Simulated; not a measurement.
Input and command of a calculation (plane waves; scalar-relativistic PAW potentials unless the input names others):

```yaml
crystal:
  lattice:
    - [-2.2981897091, 1.8306393784, 4.8065517675]
    - [1.7115090942, -2.0906784002, 4.6518256428]
    - [2.4109040842, 2.2033927752, -4.9297290693]
  atoms:
    - { symbol: Li, position: [0.5037625853, 0.4812367459, 0.0002132611] }
    - { symbol: Li, position: [0.26613701, 0.743867805, 0.5017635902] }
    - { symbol: Li, position: [0.7463710773, 0.2530199287, 0.4965899547] }
    - { symbol: Ta, position: [-0.0096611049, 0.023804352, 0.0337063396] }
    - { symbol: O, position: [-0.0042501489, 0.4922311379, 0.4668310315] }
    - { symbol: O, position: [0.7667314563, 0.7439191437, -0.0449837415] }
    - { symbol: O, position: [0.5062055173, 0.0142658101, 0.5259380871] }
    - { symbol: O, position: [0.2247036075, 0.2476550766, 0.0199414773] }
basis:
  ecutwfc: 420
kpoints:
  mp_grid: { grid: [10, 10, 10] }
hamiltonian:
  xc: pbesol
scf:
  occupations: { method: fermi_dirac, width: 0.15 }
  algorithm: density_mixing
output:
  forces: true
  eigenvalues: true
  stress: true
```

```bash
dft run input.yaml --threads 2 --pin off --max-ram 5120MiB --backend cpu --events-out ev --progress --plain --runs-dir out
```

Abridged log:
```
Basis set: ecut = 420 eV, 1515 PW (Γ), FFT grids on a1+a3, a2+a3, −a1−a2−a3, exchange–correlation on 54×60×72 points (8 copies of the dense FFT grid, shifted against one another)
Bands: 31, of which v1, the nominal top of the filled ones, is band 23 counted from 1 (22 counted from 0)
Symmetry: 1 space group operations
k-points: 504 of 1000 (time reversal used)
SCF iter   1: F=—  HF=-12667.022382 eV  |F-HF|=—  |Δ(HF+E_count)|=         —  Δρ=1.50e-2  dr2=1.48e-1  ethr=1.77e-3  ⟨swp⟩=5.9  Hψ=71322  notcnv=0
SCF iter   2: F=—  HF=-12666.990555 eV  |F-HF|=—  |Δ(HF+E_count)|=   3.18e-2  Δρ=4.89e-3  dr2=1.92e-2  ethr=3.22e-4  ⟨swp⟩=1.4  Hψ=22028  notcnv=0
SCF iter   3: F=—  HF=-12666.986432 eV  |F-HF|=—  |Δ(HF+E_count)|=   4.12e-3  Δρ=9.90e-4  dr2=7.40e-4  ethr=4.17e-5  ⟨swp⟩=2.1  Hψ=20547  notcnv=0
SCF iter   4: F=—  HF=-12666.986352 eV  |F-HF|=—  |Δ(HF+E_count)|=   8.02e-5  Δρ=1.35e-4  dr2=1.53e-5  ethr=1.61e-6  ⟨swp⟩=2.6  Hψ=22208  notcnv=0
SCF iter   5: F=—  HF=-12666.986352 eV  |F-HF|=—  |Δ(HF+E_count)|=   2.87e-7  Δρ=3.03e-5  dr2=1.33e-6  ethr=3.33e-8  ⟨swp⟩=2.0  Hψ=24833  notcnv=0
SCF iter   6: F=-12666.986352 eV  HF=-12666.986352 eV  |F-HF|=3.03e-8  |Δ(HF+E_count)|=   4.70e-8  Δρ=8.26e-6  dr2=6.25e-8  ethr=2.17e-10  ⟨swp⟩=7.6  Hψ=69486  notcnv=0
SCF 1 converged in 6 iterations: F = -12666.986352 eV  dr2 = 6.25e-8
SCF converged after 6 iterations
Free energy (F): -12666.986352 eV
Harris-Foulkes:  -12666.986352 eV  (|F-HF|=3.03e-8)
Internal energy: -12666.979047 eV  (E = F + TS)
E sigma→0 (E₀):  -12666.982700 eV
Entropy (-TS):   -0.007305 eV (-0.913 meV/atom)
Fermi energy:    8.001482 eV
--- Forces (eV/Å), atoms counted from 1 ---
  atom   1  Li     0.53181092    -0.38486612    -0.05348880
  atom   2  Li     0.17666100    -0.37225449    -0.26318279
  atom   3  Li    -0.27880483     0.09965556    -0.40896245
  atom   4  Ta    -1.69592858     0.26619626     0.97118410
  atom   5  O      1.55773216     0.44553763    -0.61750177
  atom   6  O      0.78391625     0.18243672     3.11179153
  atom   7  O     -0.42546658    -0.55878722    -0.26920534
  atom   8  O     -0.64996193     0.32206292    -2.47065734
--- Stress (GPa, compression-positive) ---
        4.498324      -6.050027       8.747615
       -6.050025      -0.068748       5.659444
        8.747615       5.659446     -26.258533
  P = ⅓ Tr σ = -7.2763 GPa (-72.763 kbar)
```

Apart from outputs and empty bands, the input differs from a reference run on usual settings in scf.occupations.method: "gaussian" → "fermi_dirac"; scf.occupations.width: 0.05 → 0.15; scf.algorithm: not typed → "density_mixing". The reference, at the same geometry (not necessarily relaxed), gave pressure -7.30 GPa, largest force 3.222 eV/Å, gap on the mesh 0.96 eV. This run converged in 6 SCF iterations (reference: 6) with an energy at zero smearing 0.29 meV/atom above the reference's, pressure -7.28 GPa, largest force 3.214 eV/Å, gap on the mesh 0.97 eV.

Time: 43 s on 2 threads of Arm Neoverse V2, on a shared host, peak memory 1.1 GiB.